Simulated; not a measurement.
**CrNi (R-3m): majority and minority states**

The geometry is a structure from the Materials Project, held fixed and not relaxed.

Functional, mesh and filling: r²SCAN, 15×15×15 k mesh, Fermi–Dirac smearing of 0.05 eV. LAPW is all-electron LAPW. Site moments are integrated in spheres about the atoms.

The run was typed so:

```yaml
crystal:
  lattice:
    - [1.2444927944, 0.7185082499, 4.1478027932]
    - [-1.2444927944, 0.7185082499, 4.1478027932]
    - [0.0, -1.4370164997, 4.1478027932]
  atoms:
    - { symbol: Cr, position: [0.0, 0.0, 0.0], spin: 0.4 }
    - { symbol: Ni, position: [0.5, 0.5, 0.5], spin: 0.3 }
magnetization:
  spin_polarized: true
kpoints:
  mp_grid: { grid: [15, 15, 15] }
scf:
  occupations: { method: fermi_dirac, width: 0.05 }
  lower_state_search: "off"
hamiltonian:
  xc: r2scan
  pseudopotentials: { kind: all_electron, lapw: { basis_error: 0.001 } }
output:
  forces: true
  stress: true
  eigenvalues: false
  populations: true
  dos: { projected: true, de: 0.1, e_range: [-8, 5] }
```

Command: `dft run input.yaml --threads 1 --pin off --max-ram 3072MiB --backend cpu --events-out ev --progress --plain --runs-dir out`

Density of states, smoothed by a Gaussian of 0.15 eV:

```
E − E_F (eV)  majority (states/eV/cell)  minority (states/eV/cell)
       -7.00                       0.12                       0.12
       -6.75                       0.13                       0.12
       -6.50                       0.13                       0.13
       -6.25                       0.15                       0.14
       -6.00                       0.17                       0.16
       -5.75                       0.20                       0.19
       -5.50                       0.25                       0.22
       -5.25                       0.35                       0.26
       -5.00                       0.59                       0.36
       -4.75                       0.86                       0.55
       -4.50                       1.06                       0.79
       -4.25                       1.26                       0.98
       -4.00                       1.57                       1.11
       -3.75                       1.71                       1.40
       -3.50                       1.56                       1.62
       -3.25                       1.44                       1.48
       -3.00                       1.60                       1.38
       -2.75                       1.65                       1.51
       -2.50                       1.77                       1.66
       -2.25                       2.16                       1.63
       -2.00                       2.42                       1.86
       -1.75                       2.09                       2.27
       -1.50                       1.50                       2.23
       -1.25                       1.67                       1.55
       -1.00                       1.71                       1.29
       -0.75                       1.34                       1.62
       -0.50                       1.36                       1.61
       -0.25                       1.43                       1.21
        0.00                       1.33                       1.26
        0.25                       1.12                       1.40
        0.50                       0.99                       1.42
        0.75                       1.31                       1.14
        1.00                       1.46                       1.04
        1.25                       1.41                       1.29
        1.50                       1.05                       1.38
        1.75                       0.59                       1.46
        2.00                       0.49                       1.11
        2.25                       0.50                       0.59
        2.50                       0.50                       0.49
        2.75                       0.43                       0.51
        3.00                       0.36                       0.52
        3.25                       0.34                       0.47
        3.50                       0.31                       0.40
        3.75                       0.28                       0.36
```

**Question.** What spin moment does the cell carry?

**Answer.** 0.72 μB. Site moments (μB): Cr1 0.43, Ni2 0.29.

Löwdin populations of d and f shells (filled inner shells left out):

| shell | up | down |
| --- | --- | --- |
| Cr1 3d | 2.85 | 2.39 |
| Ni2 3d | 4.53 | 4.24 |

The runs typed with the search for lower states off end where their start leads. r²SCAN is known to give itinerant transition metals moments and polarisation energies that are too large. These are results for the start and cell typed. The real compound can order otherwise, in a larger cell, or not at all, since semilocal functionals at zero temperature often overstate magnetism.

Run time: the run behind this (2 atoms in its input) took 3.9 min (wall time) on one thread of Arm Neoverse V2, with a peak memory of 1.5 GiB. The host was shared, so the time is rough. The program was a development build.
